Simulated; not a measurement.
# Run record: NiHg

System: NiHg, a measured crystal structure (space group P4/mmm, primitive cell doubled); the cell holds 4 atoms. The computed pressure is over 10 GPa in size, so the cell is far from the computed equilibrium volume. Source: COD entry 7221237; it may be a high-temperature, high-pressure or metastable form.

Computed with DFT, PBE, PAW, plane waves, scalar-relativistic (development build ahead of 0.2.0).

The input:

```yaml
crystal:
  lattice:
    - [2.98399062, 0.0, 0.0]
    - [0.0, 5.96798123, 0.0]
    - [0.0, 0.0, 3.14]
  atoms:
    - { symbol: Ni, position: [0.5, 0.25, 0.5] }
    - { symbol: Ni, position: [0.5, 0.75, 0.5] }
    - { symbol: Hg, position: [0.0, 0.0, 0.0] }
    - { symbol: Hg, position: [0.0, 0.5, 0.0] }
hamiltonian:
  xc: pbe
  pseudopotentials: { kind: paw }
basis:
  ecutwfc: 420
kpoints:
  mp_grid: { grid: [8, 4, 8] }
scf:
  occupations: { method: gaussian, width: 0.05 }
  lower_state_search: "off"
output:
  forces: true
  stress: true
  write_density: true
  write_potential: true
  elf: true
  volumetric_format: npy
```

Launched as:
```sh
dft run input.yaml --threads 2 --pin off --max-ram 5120MiB --backend cpu --events-out ev --progress --plain --runs-dir out
```

Program output, abridged:

```
Pseudopotentials: kind: paw
Pseudopotential: Ni, paw, valence charge 18, recommended cutoff 420 eV (normal), Ni.paw
Pseudopotential: Hg, paw, valence charge 20, recommended cutoff 420 eV (normal), Hg.paw
Functional definition: PBE
Crystal: 4 atoms, lattice volume = 55.918 Å³
Basis set: ecut = 420 eV, 1097 PW (Γ), exchange–correlation on 40×80×48 points (8 copies of the dense FFT grid, shifted against one another)
Bands: 46, of which v1, the nominal top of the filled ones, is band 38 counted from 1 (37 counted from 0)
Symmetry: 16 space group operations
Space group: P4/mmm (ITA 123), of the structure as read, at distance tolerance 3.8e-5 Å
k-points: 75 of 256
Non-local potential: Ni, projectors of the file, l = 0: 3, l = 1: 2, l = 2: 3, l = 3: 1
Non-local potential: Hg, projectors of the file, l = 0: 3, l = 1: 2, l = 2: 2, l = 3: 1
Initial density: superposition of atomic densities (neutral atoms: chi_scale 0, normalization atom), corrected by the library's trained network
Initial wavefunctions: pseudopotential atomic-orbital guess
Functional: x = pbe(κ = 0.804, μ = 0.2195149727645171), c = pbe(β = 0.06672455060314922)
SCF iter   1: F=—  HF=-39305.169296 eV  |F-HF|=—  |Δ(HF+E_count)|=         —  Δρ=5.14e-3  dr2=1.11e-2  ethr=1.77e-3  ⟨swp⟩=5.9  Hψ=11360  notcnv=0  defer=48
preconditioner: auto → none  [insulator: Δε(μ)=0.052 eV  Ē_g=11.205 eV  σ=0.050 eV  W_gap=0.52  n_scr=16 (ndim 8)  ℏωp=32.9 eV  f_vac=0.000  D(μ)=2.70/eV (n_scr^D=24)  ε∞_Penn≈9.6]
SCF iter   2: F=—  HF=-39305.169898 eV  |F-HF|=—  |Δ(HF+E_count)|=   6.02e-4  Δρ=1.15e-3  dr2=6.10e-4  ethr=1.46e-5  ⟨swp⟩=2.0  Hψ=6995  notcnv=0  defer=107
SCF iter   3: F=—  HF=-39305.169948 eV  |F-HF|=—  |Δ(HF+E_count)|=   5.01e-5  Δρ=3.90e-4  dr2=5.20e-5  ethr=8.03e-7  ⟨swp⟩=1.2  Hψ=3296  notcnv=0  defer=107
SCF iter   4: F=—  HF=-39305.169855 eV  |F-HF|=—  |Δ(HF+E_count)|=   9.27e-5  Δρ=4.51e-5  dr2=6.70e-7  ethr=6.84e-8  ⟨swp⟩=2.4  Hψ=5181  notcnv=0  defer=107
iter 5 did not close the SCF: its close was put off for the readings that it lacked (scf_convergence_deferred on its scf_iter line)
SCF iter   5: F=-39305.169856 eV  HF=-39305.169856 eV  |F-HF|=7.75e-9  |Δ(HF+E_count)|=   1.19e-7  Δρ=1.13e-5  dr2=3.91e-8  ethr=8.82e-10  ⟨swp⟩=2.1  Hψ=5901  notcnv=0  defer=107
SCF iter   6: F=-39305.169856 eV  HF=-39305.169856 eV  |F-HF|=1.04e-9  |Δ(HF+E_count)|=   2.29e-8  Δρ=1.59e-6  dr2=1.22e-9  ethr=5.15e-11  ⟨swp⟩=10.0  Hψ=22606  notcnv=0
SCF 1 converged in 6 iterations: F = -39305.169856 eV  dr2 = 1.22e-9
  greatest PAW one-centre occupation: 1.001 electrons in one spin orbital (limit 2), on the Ni atom at site 1 (counted from 0), in its partial waves of l = 1
SCF converged after 6 iterations
Free energy (F): -39305.169856 eV
Harris-Foulkes:  -39305.169856 eV  (|F-HF|=1.04e-9)
Internal energy: -39305.166453 eV  (E = F + TS)
E sigma→0 (E₀):  -39305.168154 eV
Entropy (-TS):   -0.003403 eV (-0.851 meV/atom)
Fermi energy:    20.815208 eV
--- Per-component energies (eV) ---
  E_band       = -1032.025397
  E_kinetic    = 1785.265631
  E_local      = -10979.881915  (includes V_loc(G=0)·N_el)
  E_nonlocal   = 1430.983611
  E_hartree    = 4719.341595
  E_xc         = -614.163147
  E_vxc        = -748.649537  (∫ρ·V_xc dr)
  E_paw        = -23161.977242  (= ΣΔE_a)
  E_vpaw       = -1958.431502  (= ΣTr[D̂ρ^β])
  E_aug_tail   = 0.002687  (compensation charges beyond the density's cutoff)
  E_ewald      = -12484.737673
  E_smearing   = -0.003403  (= −TS)
  E_closure    = -0.000000  (closes the sum)
  Σ components = -39305.169856   (vs F -39305.169856, Δ=0.00e0)
--- Forces (eV/Å), atoms counted from 1 ---
  atom   1  Ni    -0.00000000     0.00000000     0.00000000
  atom   2  Ni     0.00000000     0.00000000     0.00000000
  atom   3  Hg     0.00000000    -0.00000000     0.00000000
  atom   4  Hg     0.00000000    -0.00000000     0.00000000
  max |Σ_I F_I| component: 1.17e-28 eV/Å
--- Stress (GPa, compression-positive) ---
       18.684292       0.000000      -0.000000
        0.000000      18.684292       0.000000
       -0.000000       0.000000      17.792968
  P = ⅓ Tr σ = 18.3872 GPa (183.872 kbar)
--- Band table (eV; the first three rows and the last of 75) ---
k-point 0: bands = ["-94.7934", "-94.7919", "-81.9168", "-81.9160", "-43.2702", "-43.2241", "-43.2221", "-43.2221", "-43.2139", "-43.2136", "-42.3581", "-42.3553", "-42.3498", "-42.3421", "-42.3382", "-42.3382", "9.7753", "11.6715", "11.7960", "11.8040", "12.2674", "12.9933", "13.2099", "13.7056", "13.7056", "13.8772", "13.9562", "15.2794", "16.6130", "18.5955", "18.9733", "19.0770", "19.1873", "19.2242", "19.6686", "20.0136", "20.0136", "20.0278", "20.5533", "25.9653", "27.6368", "27.6368", "32.4929", "32.6505", "33.2048", [...]
k-point 1: bands = ["-94.7933", "-94.7919", "-81.9167", "-81.9159", "-43.2712", "-43.2271", "-43.2211", "-43.2211", "-43.2192", "-43.2133", "-42.3565", "-42.3550", "-42.3520", "-42.3419", "-42.3388", "-42.3388", "10.0375", "11.7189", "11.8720", "11.9579", "12.4879", "12.6470", "13.1836", "13.6452", "13.6452", "13.8229", "13.9019", "15.7992", "16.6049", "18.7162", "19.0012", "19.0565", "19.2128", "19.3308", "19.7262", "19.8626", "19.8626", "19.9895", "20.5567", "24.3416", "28.1923", "28.1923", "29.8870", "30.7065", "34.0033", [...]
k-point 2: bands = ["-94.7931", "-94.7916", "-81.9166", "-81.9158", "-43.2735", "-43.2346", "-43.2320", "-43.2189", "-43.2189", "-43.2126", "-42.3571", "-42.3543", "-42.3528", "-42.3417", "-42.3404", "-42.3404", "10.7002", "11.8374", "11.9334", "12.0749", "12.4746", "13.1212", "13.2274", "13.5016", "13.5016", "13.5290", "13.9628", "16.6436", "16.9013", "18.8132", "18.9982", "19.0022", "19.2238", "19.5493", "19.5493", "19.6464", "19.8657", "19.8956", "20.5369", "21.7615", "26.6638", "28.0870", "29.6765", "29.6765", "34.3350", [...]
k-point 74: bands = ["-94.7906", "-94.7906", "-81.9152", "-81.9152", "-43.2702", "-43.2702", "-43.2431", "-43.2431", "-43.2376", "-43.2376", "-42.3575", "-42.3575", "-42.3519", "-42.3519", "-42.3488", "-42.3488", "11.8016", "11.8016", "12.4314", "12.4314", "12.5930", "12.5930", "13.1951", "13.1951", "14.6077", "14.6077", "17.4742", "17.4742", "18.1592", "18.1592", "18.1715", "18.1715", "19.7199", "19.7199", "20.1147", "20.1147", "22.5550", "22.5550", "22.6389", "22.6389", "23.0797", "23.0797", "25.3831", "25.3831", "31.0553", [...]
```

The run took 8.1 s on 2 threads of AMD EPYC (Zen 3), with other jobs on the host, peak memory 0.47 GiB.
